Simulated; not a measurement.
## Ga: the effect of functional

Crystal: Ga.

```
CELL_PARAMETERS angstrom
1.43040 -4.01006 0.00000
1.43040 4.01006 0.00000
0.00000 0.00000 3.12716
ATOMIC_POSITIONS crystal
Ga 0.13300 0.86700 0.75000
Ga 0.86700 0.13300 0.25000
```

This isn't the form of Ga at room conditions, which is orthorhombic.

The cell isn't the ideal one: volume scaled by 0.96.

Alike in all runs:

```yaml
Program: an electronic-structure code
Task: single point
Potentials_or_basis: all-electron LAPW, scalar-relativistic
Basis_error_allowed: 0.001 eV/atom
k_mesh: 10 × 10 × 8
Occupations: fermi-dirac, width 0.05 eV
Spin: no spin polarisation
```

```tsv
functional	cutoff	pressure (GPa)	largest force (eV/Å)
LDA	267 eV (chosen from the basis error)	-2.0	0.21
PBEsol	266 eV (chosen from the basis error)	0.2	0.23
r2SCAN	266 eV (chosen from the basis error)	?	?
```

Question: What does the run with functional r2SCAN give?

Answer: Pressure 0.7 GPa; largest force 0.26 eV/Å.

Wall times with 2 atoms in the input: LDA single point, 24 s; PBEsol single point, 27 s; r2SCAN single point, 40 s. They ran on one thread of AMD EPYC 7R43 (Zen 3). The times give a sense of scale, and aren't a controlled comparison. The hosts were shared with other jobs. The program was a development build.
